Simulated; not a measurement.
## Kick test of a cell of Al3Ni2

It was relaxed at this level from a Materials Project cell.

All numbers below come from DFT PBE, scalar-relativistic, plane waves, PAW. Settings: cutoff 420 eV, Γ-centred mesh 12×12×8 on the computed 5-atom cell, Gaussian smearing of 0.10 eV; no spin polarisation.

The cell below (5 atoms, space group P-3m1 (No. 164)) is relaxed within its symmetry.

```
CELL_PARAMETERS angstrom
4.04298 0.00000 0.00000
-2.02149 3.50132 0.00000
0.00000 0.00000 4.90504
ATOMIC_POSITIONS crystal
Al 0.00000 0.00000 0.00000
Al 0.33333 0.66667 0.64756
Al 0.66667 0.33333 0.35244
Ni 0.33333 0.66667 0.14648
Ni 0.66667 0.33333 0.85352
```

For the test a repeat of it with 10 atoms (edges 4.04, 4.91, 7.00 Å) was strained at random (σ = 1.5 % a component), the atoms were moved at random (σ = 0.05 Å), and all was relaxed again on a coarse 6×4×4 mesh (in the run’s order of axes) with 0.20 eV smearing, with no symmetry imposed.

Trial moments died out on the coarse mesh, so the last step has no spin; another magnetic start might hold.

Question: Does it come back?

Answer: It returns, within 1 meV/atom of the unmoved cell on that mesh and with the same symmetry when read at 0.1 Å (C2/m at 0.01 Å, so small strains and shifts remain). So it is stable against the distortions that fit this cell and that this random move excites. Modes that don't fit the cell aren't tested.

Wall times with 5 to 10 atoms in the input, where recorded: PBE single point (2 runs), 10 to 20 s each; PBE cell relaxation (2 runs), 60 s to 3.7 min each. They ran on one thread of Arm Neoverse V1. The times give a sense of scale, and aren't a controlled comparison. The hosts were shared, and the program was a development build.
